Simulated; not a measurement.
## Fixed-spin-moment curve of ScBr₂

These are results of an electronic-structure code, DFT PBE, scalar-relativistic, plane waves, PAW, not measurements.

```xyz
6
Lattice="6.7204 0.0000 0.0000 0.0000 6.7204 0.0000 0.0000 0.0000 3.7555" Properties=species:S:1:pos:R:3 pbc="T T T"
Sc    0.0000    0.0000    0.0000
Sc    3.3602    3.3602    1.8777
Br    1.9521    1.9521    0.0000
Br    4.7683    4.7683    0.0000
Br    5.3123    1.4081    1.8777
Br    1.4081    5.3123    1.8777
```

```
plane-wave cutoff : 420 eV
Γ-centred k-mesh  : 6×6×10
occupation rule   : Gaussian smearing, 0.1 eV
```

The total moment of the cell is held at each value, at fixed atoms.

Site moments are spin moments in atom-centred spheres that scale with the neighbour distance.

```csv
held moment (μB/cell),E above lowest (meV/atom),P (GPa),site moments (μB)
0.00,7.5,-0.2,none over 0.05
0.50,6.6,-0.2,Sc +0.16 (×2)
1.00,3.9,-0.1,Sc +0.33 (×2)
1.50,1.2,0.1,Sc +0.49 (×2)
2.00,0.0,0.4,Sc +0.65 (×2)
2.50,163.0,0.7,"Sc +0.71 (×2), Br +0.05 (×4)"
3.00,345.2,1.0,"Sc +0.77 (×2), Br +0.11 (×4)"
3.50,541.9,1.4,"Sc +0.83 (×2), Br +0.16 (×4)"
4.00,750.6,1.7,"Sc +0.89 (×2), Br +0.21 (×4)"
```

Cost: 9 runs of about 9.2 core-minutes in all, on Arm Neoverse V1 (shared hosts).